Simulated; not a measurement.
## A run on ZnCr2Se4

```yaml
crystal:
  lattice:
    - [0.0, 5.22, 5.22]
    - [5.22, 0.0, 5.22]
    - [5.22, 5.22, 0.0]
  atoms:
    - { symbol: Zn, position: [0.5, 0.5, 0.5] }
    - { symbol: Zn, position: [0.75, 0.75, 0.75] }
    - { symbol: Cr, position: [0.125, 0.125, 0.125], spin: 3.0 }
    - { symbol: Cr, position: [0.625, 0.125, 0.125], spin: 3.0 }
    - { symbol: Cr, position: [0.125, 0.125, 0.625], spin: 3.0 }
    - { symbol: Cr, position: [0.125, 0.625, 0.125], spin: 3.0 }
    - { symbol: Se, position: [0.8849, 0.8849, 0.8849] }
    - { symbol: Se, position: [0.9047, 0.3651, 0.3651] }
    - { symbol: Se, position: [0.8849, 0.8849, 0.3453] }
    - { symbol: Se, position: [0.3651, 0.9047, 0.3651] }
    - { symbol: Se, position: [0.3453, 0.8849, 0.8849] }
    - { symbol: Se, position: [0.3651, 0.3651, 0.3651] }
    - { symbol: Se, position: [0.8849, 0.3453, 0.8849] }
    - { symbol: Se, position: [0.3651, 0.3651, 0.9047] }
magnetization:
  spin_polarized: true
kpoints:
  mp_grid: { grid: [8, 8, 8] }
scf:
  occupations: { method: fermi_dirac, width: 0.05 }
  max_iter: 75
hamiltonian:
  xc: b3-lyp
  pseudopotentials: { kind: paw }
output:
  forces: true
  stress: true
  populations: true
  efg:
    quadrupole_moments_barn: { Zn: 0.122, Cr: -0.15 }
    contact_densities: true
```

```sh
dft run input.yaml --threads 4 --pin off --max-ram 10240MiB --backend cpu --events-out ev --progress --plain --runs-dir out
```

(1) What happens when this input is run?

Answers

(1) The input was rejected before any iteration. The input holds an unknown functional. The program says:

```
Error: YAML parse error: error: line 29 column 7: hamiltonian.xc: unknown variant `b3-lyp`, expected one of `lda`, `lda-pw`, `pw92`, `pbe`, `pbesol`, `rpbe`, `revpbe`, `blyp`, `pbe0`, `revpbe0`, `b3lyp`, `b3lyp5`, `hse06`, `wpbeh`, `hiss`, `lc_wpbe`, `cam_b3lyp`, `hf`, `r2scan`, `r2scanh`, `r2scan0`, `r2scan50`
  --> <input>:29:7
   |
27 |   max_iter: 75
28 | hamiltonian:
29 |   xc: b3-lyp
   |       ^ hamiltonian.xc: unknown variant `b3-lyp`, expected one of `lda`, `lda-pw`, `pw92`, `pbe`, `pbesol`, `rpbe`, `revpbe`, `blyp`, `pbe0`, `revpbe0`, `b3lyp`, `b3lyp5`, `hse06`, `wpbeh`, `hiss`, `lc_wpbe`, `cam_b3lyp`, `hf`, `r2scan`, `r2scanh`, `r2scan0`, `r2scan50`
30 |   pseudopotentials: { kind: paw }
31 | output:
   |
```

Against a sound input the change was `hamiltonian.xc`: pbe → b3-lyp; `scf.max_iter`: not typed → 75.

With the sound settings the run converges and gives V_zz (10²¹ V/m²) Cr -1.08 (η 0.00), Se 7.53 (η 0.00), and under 0.004 at the other sites. With no gap above 0.1 eV, as in a metal, the gradients can converge slowly in k. Semilocal functionals can leave a metal where correlation in the d or f shell opens a gap in the real compound, and that would change the values at and beside Cr. All moments are parallel here, as the start or the cell imposes; many such compounds order antiparallel, where fields and spin densities carried over to other atoms largely cancel. The magnetic order is the one that the run reached from its start moments, not necessarily the measured one.
